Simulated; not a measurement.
A crystal relaxed with r2SCAN in a PAW code has space group P6_3/mmc (No. 194) and a = 4.048 Å, c = 20.193 Å.

| atom | site | x | y | z |
| --- | --- | --- | --- | --- |
| Xx | 2a | 0.0000 | 0.0000 | 0.5000 |
| Zn | 2d | 0.6667 | 0.3333 | 0.2500 |
| Zn | 4f | 0.6667 | 0.3333 | 0.6314 |
| P | 4f | 0.6667 | 0.3333 | 0.0901 |
| P | 2c | 0.6667 | 0.3333 | 0.7500 |

r2SCAN gives an indirect gap of 0.37 eV, from Γ to M; the least direct gap is 1.35 eV at Γ. The HSE06 gap is indirect, 0.63 eV (Γ to M), below the direct gap of 1.76 eV at M. Meshes: r2SCAN 12×12×2, HSE06 6×6×2. r2SCAN's ε∞ is 12.0 along x and y, 12.1 along z.

Q: Which element is Xx?
A. Y
B. La
C. Sc
D. Lu

A: B. Xx is La: LaZn3P3 (P6_3/mmc) from a database of computed structures. Around La lie 6 P at 2.96 Å; around Zn lie 3 P at 2.34 Å; around Zn lie 4 P at 2.39–2.48 Å; around P lie 3 Zn at 2.48 Å and 3 La at 2.96 Å; around P lie 5 Zn at 2.34–2.39 Å.

The values are computed, spin-unpolarised, and not measurements.

Spin-orbit coupling is left out.

The meshes of the hybrids are coarse, so their gaps aren't converged to the digits shown.

For a response run the program warns that the ground state's bands aren't all converged, so ε∞ carries an extra error.

Run times: 7 timed runs behind this (inputs of 14 atoms) took 8.7 s to 4.9 min of wall time each (median 60 s), on one NVIDIA H100 GPU, with 2 threads of AMD EPYC 7R13 (Zen 3). Of these: r2SCAN single point, 8.7 s; r2SCAN relaxation, 60 s; HSE06 single point, 4.8 min. This isn't a like-for-like benchmark. The hosts were shared with other jobs. The program was a development build.
